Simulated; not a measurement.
The elements of this relaxed crystal are hidden behind letters.

```
lattice vectors (Å)
   2.4346   -1.6276    0.0000
   2.4346    1.6276    0.0000
  -0.5755    0.0000    4.8719
fractional positions
X 0.2336 0.2336 0.2628
X 0.7664 0.7664 0.7372
Z 0.5000 0.5000 0.0000
```

These are results of an electronic-structure code, DFT PBE, scalar-relativistic, plane waves, PAW, not measurements. The final run on the 3-atom cell used 420 eV, a Γ-centred 18×18×10 mesh, 0.10 eV smearing and no spin polarisation.

* Space group: C2/m (No. 12)
* Conventional cell: a = 4.869 Å, b = 3.255 Å, c = 4.906 Å, β = 96.7°
* Volume per atom: 12.87 Å³
* Density: 15.61 g/cm³
* Energy over the elements: −0.09 eV/atom
* Gap on the 18×18×10 mesh of the 3-atom cell: 0 eV (a metal)

Energies are uncorrected and count from the elements' standard states at the same level.

Q: X is a d-block element of period 6 and Z is an s-block element of period 1. Which elements are they?

A: X = Ta, Z = H, so the formula is Ta2H. Density times volume gives a mean mass of 15.61 × 12.87/1.6605 = 121.0 u per atom, and this set has 121.0 u. Among the elements that the hints allow, only these give it. Around Ta lie 1 H at 1.93 Å, 2 H at 2.29 Å and 13 Ta at 2.83–3.44 Å; around H lie 2 Ta at 1.93 Å and 4 Ta at 2.29 Å.

These runs have no spin–orbit coupling, which can matter for Ta. The cell is a metal run without spin; a magnetic state may lie lower. Symmetry constrained the relaxation, so the result can be a saddle point. Another cell of Ta2H relaxed alike, in C222 (a Materials Project cell), lies 64 meV/atom lower, so this cell isn't the stable form at this level.

Wall-clock times with 3 atoms in the input, where recorded: PBE single point, 2.6 s; PBE cell relaxation (2 runs), 3.5 to 4.6 min each. They ran on one thread of Intel Xeon Platinum 8259CL (Skylake/Cascade Lake). Launch command: `dft run input.yaml --threads 1 --pin off --max-ram 2560MiB --backend cpu --events-out ev --progress --plain --runs-dir out`. The times give a sense of scale, and aren't a controlled comparison. The hosts were shared, so the times are rough. The program was a development build.
